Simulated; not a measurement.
A crystal relaxed with r2SCAN+rVV10 has space group R-3m:H (No. 166) and a = 4.412 Å, c = 42.512 Å.

```csv
atom,site,x,y,z
Xx,3a,0.0000,0.0000,0.0000
Bi,6c,0.6667,0.3333,0.9083
Te,6c,0.0000,0.0000,0.8685
Te,6c,0.0000,0.0000,0.7101
```

r2SCAN gives an indirect gap of 0.74 eV, from k = (0.206, 0.206, 0.365) to T; the least direct gap is 0.76 eV at T. Least and direct gap differ so little that the kind isn't settled. The LDA gap is indirect, 0.42 eV (k = (0.206, 0.206, 0.365) to T), below the direct gap of 0.46 eV at T. Meshes: r2SCAN 6×6×6, LDA 6×6×6.

Question: Which element is Xx?
A. Ge
B. Ti
C. Hf
D. Sn

Answer: D. Xx is Sn: a 7-atom cell of SnBi₂Te₄ (R-3m) from a materials database. Around Sn lie 6 Te at 3.15 Å; around Bi lie 6 Te at 3.06–3.27 Å; around Te lie 3 Bi at 3.06 Å; around Te lie 3 Sn at 3.15 Å and 3 Bi at 3.27 Å.

Calculated for a static, non-magnetic cell.

Spin-orbit coupling is left out; in compounds of Pb, Bi, Tl or Hg it can lower a gap by up to about 1 eV, split its edges or invert the bands.

Where an edge lies off the special points, it is a point of the mesh or the k point where a search put PBE's edge or least direct gap, reused for the other functionals, whose own edges may lie a little apart.

Coordinates of k points refer to the reciprocal vectors of the primitive cell of the runs.

Timing: 5 timed runs behind this (inputs of 7 atoms) took 25 s to 4.3 min of wall time each (median 43 s), on 4 threads of AMD EPYC (Zen 3). Among them: LDA single point, 25 s; PBE band structure, 27 s; r2SCAN single point, 43 s; r2SCAN+rVV10 relaxation, 4.3 min. This isn't a like-for-like benchmark. The hosts were shared, and the program was a development build.
